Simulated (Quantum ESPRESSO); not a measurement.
Crystal: ZrH2.

```
CELL_PARAMETERS angstrom
0.00000 2.40923 2.40923
2.40923 0.00000 2.40923
2.40923 2.40923 0.00000
ATOMIC_POSITIONS crystal
Zr 0.00000 0.00000 0.00000
H 0.25000 0.25000 0.25000
H 0.75000 0.75000 0.75000
```

The cell is a database's computed one.

- Program: Quantum ESPRESSO 7.5
- Task: single point
- Functional: PBE
- Potentials or basis: SSSP 1.3 efficiency PBE
- Cutoff: 816 eV
- Density cutoff: 6531 eV
- k mesh: 10 × 10 × 10
- Occupations: fermi-dirac, width 0.05 eV
- Spin: no spin polarisation

On this cell: pressure -1.0 GPa; largest force zero by symmetry; band gap on the k mesh none (metal or under the smearing width).

The same run follows on a disturbed copy (atoms moved at random, drawn with an rms of 0.05 Å):

```
Zr H
1.0
     0.00000    2.40923    2.40923
     2.40923    0.00000    2.40923
     2.40923    2.40923    0.00000
Zr H
1 2
Direct
  0.00908 0.98906 0.99381
  0.24951 0.25506 0.25032
  0.75775 0.74957 0.73269
```

What changes?

The energy (extrapolated to zero smearing) moves by +3.4 meV/atom; pressure -0.8 GPa; largest force 0.294 eV/Å; band gap on the k mesh none (metal or under the smearing width).

Forces in eV/Å, atoms in the order of the input:
```
Zr   0.196 -0.157  0.153
H   -0.249  0.025 -0.061
H    0.053  0.132 -0.092
```

Stress tensor (GPa, compression positive):
```
-0.84  0.10 -0.38
 0.10 -0.84 -1.23
-0.38 -1.23 -0.84
```

Timing: of two timed runs behind this (PBE single point; inputs of 3 atoms), the shorter took 13 s of wall time and the longer 85 s, on one thread of Arm Neoverse V1. Launch command of the longer: `OMP_NUM_THREADS=1 pw.x -in pw.in > pw.out`. The hosts were shared with other jobs.
